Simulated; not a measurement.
## Calculated quadrupolar parameters for Y₂Te₃

The cell is a computed structure from the Materials Project (it need not be an observed phase), taken as it stands.

```xyz
20
Lattice="0.0000 6.1734 13.1001 4.3788 0.0000 13.1001 4.3788 6.1734 0.0000" Properties=species:S:1:pos:R:3 pbc="T T T"
Y     2.1894    3.0867    8.7276
Y     2.1894    3.0867    4.3725
Y     4.3788    6.1734   24.0226
Y     4.3788    6.1734    2.1775
Y     6.5683    9.2601   26.1764
Y     6.5683    9.2601   13.1238
Y     4.3788    6.1734    6.5737
Y     4.3788    6.1734   19.6264
Te    4.3736    3.0867    6.5500
Te    0.0052    3.0867    6.5500
Te    6.5735    6.1734   13.1001
Te    2.1842    6.1734   13.1001
Te    4.4026    9.2699   10.9374
Te    4.3551    9.2699   15.2627
Te    4.4026    3.0769   15.2627
Te    4.3551    3.0769   10.9374
Te    2.1657    6.1636    8.7127
Te    6.5920    6.1636   17.4875
Te    2.1657    6.1832   17.4875
Te    6.5920    6.1832    8.7127
```

Atom numbers follow the list; atoms alike are taken as one site, whose name carries the number of the first.

Computed with an electronic-structure code: DFT, PBE, plane waves and PAW, scalar-relativistic, 420 eV cutoff, Γ-centred 4×4×4 k-points, Fermi–Dirac smearing 0.02 eV.

V_zz is the principal component of the electric field gradient with the largest magnitude, η = (V_xx − V_yy)/V_zz and C_Q = eQV_zz/h. Directions are in the Cartesian axes of the cell vectors above, for the atom listed; none is given where the gradient is under 0.02 or η is above 0.95.

Task: Which values are expected at the nuclei?

Result: 

```json
{"site": "Y1", "first atom": "1", "first shell": "6 Te at 3.08–3.09 Å", "V_zz (10²¹ V/m²)": "-2.02", "η": "0.22", "direction of V_zz (x, y, z)": "0.04 1.00 0.00"}
{"site": "Y5", "first atom": "5", "first shell": "6 Te at 3.08–3.09 Å", "V_zz (10²¹ V/m²)": "1.77", "η": "0.01", "direction of V_zz (x, y, z)": "0.11 0.99 0.00"}
{"site": "Te9", "first atom": "9", "first shell": "4 Y at 3.08–3.09 Å", "V_zz (10²¹ V/m²)": "5.18", "η": "0.38", "direction of V_zz (x, y, z)": "0.00 0.98 0.21"}
{"site": "Te13", "first atom": "13", "first shell": "4 Y at 3.08–3.09 Å", "V_zz (10²¹ V/m²)": "4.35", "η": "0.22", "direction of V_zz (x, y, z)": "0.75 0.02 -0.66"}
```

Without spin–orbit coupling the gradients at and beside Te can be off by some per cent, at some sites by more.

The run took 3.5 min of wall time (3.5 min of CPU time) and 2 GiB at its peak, on 1 thread of Arm Neoverse V2 (aarch64; 8 cores open to the job, memory cap 3.0 GiB, no GPU), a shared host with a load of 0.3 a core.
